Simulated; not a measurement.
Crystal: ZrO2.

```
Zr O
1.0
     5.26000    0.00000    0.00000
     0.00000    5.06800    0.00000
     0.00000    0.00000    5.07700
Zr O
4 8
Direct
  0.53000 0.73300 0.25000
  0.47000 0.26700 0.75000
  0.03000 0.26700 0.25000
  0.97000 0.73300 0.75000
  0.72900 0.46300 0.50000
  0.27100 0.53700 0.00000
  0.22900 0.53700 0.50000
  0.77100 0.46300 0.00000
  0.86100 0.93200 0.39400
  0.13900 0.06800 0.89400
  0.36100 0.06800 0.39400
  0.63900 0.93200 0.89400
```

Measurements of this composition are mostly on another form, of space group No. 14.

```yaml
Program: an electronic-structure code
Task: relaxation of cell and atoms
Functional: RPBE
Potentials_or_basis: built-in PAW
Cutoff: "420 eV (not typed: the program's choice for these potentials)"
k_mesh: 5 × 5 × 5
Occupations: fermi-dirac, width 0.05 eV
Spin: no spin polarisation
```

At the start: volume 11.28 Å³/atom.

Q: How do energy, volume and symmetry change on relaxing?

A: It ends after 10 steps and the volume is 11.89 Å³/atom (+5.4 %); space group Pca2_1 (No. 29, to 0.05 Å).

The path:
| step | energy change (eV) | largest force (eV/Å) | volume (Å³) |
| --- | --- | --- | --- |
| 1 | 0.0000 | 0.2496 | 135.34 |
| 2 | -0.1762 | 0.1263 | 142.75 |
| 3 | -0.1904 | 0.1171 | 141.76 |
| 4 | -0.1919 | 0.0984 | 142.64 |
| 5 | -0.1994 | 0.0334 | 142.08 |
| 6 | -0.1996 | 0.0469 | 142.39 |
| 7 | -0.2006 | 0.0042 | 142.28 |
| 8 | -0.2353 | 0.0038 | 142.28 |
| 9 | -0.2344 | 0.0042 | 142.71 |
| 10 | -0.2360 | 0.0044 | 142.71 |

Final structure:
```yaml
crystal:
  lattice:
    - [5.38667, 0.00000, 0.00000]
    - [0.00000, 5.12887, 0.00000]
    - [0.00000, 0.00000, 5.16555]
  atoms:
    - { symbol: Zr, position: [0.53045, 0.73568, 0.24732] }
    - { symbol: Zr, position: [0.46955, 0.26432, 0.74732] }
    - { symbol: Zr, position: [0.03045, 0.26432, 0.24732] }
    - { symbol: Zr, position: [0.96955, 0.73568, 0.74732] }
    - { symbol: O, position: [0.71855, 0.46968, 0.49793] }
    - { symbol: O, position: [0.28145, 0.53032, 0.99793] }
    - { symbol: O, position: [0.21855, 0.53032, 0.49793] }
    - { symbol: O, position: [0.78145, 0.46968, 0.99793] }
    - { symbol: O, position: [0.86274, 0.93971, 0.39874] }
    - { symbol: O, position: [0.13726, 0.06029, 0.89874] }
    - { symbol: O, position: [0.36274, 0.06029, 0.39874] }
    - { symbol: O, position: [0.63726, 0.93971, 0.89874] }
```

Caveat: the plane-wave basis is chosen anew once the cell has moved, so the energies of steps on either side of that aren't comparable; the pressure holds a Pulay correction of +0.6 GPa for the finite cutoff; the PAW data sets come from PBE, with cores solved anew for the run's functional, which leaves a small shift of forces and pressure.

Cost: the RPBE cell relaxation behind this (12 atoms in its input) took 68 s on 4 threads of Arm Neoverse V2, with a peak memory of 0.57 GiB. The command was `dft run input.yaml --threads 4 --pin off --max-ram 11264MiB --backend cpu --events-out ev --progress --plain --runs-dir out`. The host was shared, so the time is rough. The program was a development build.
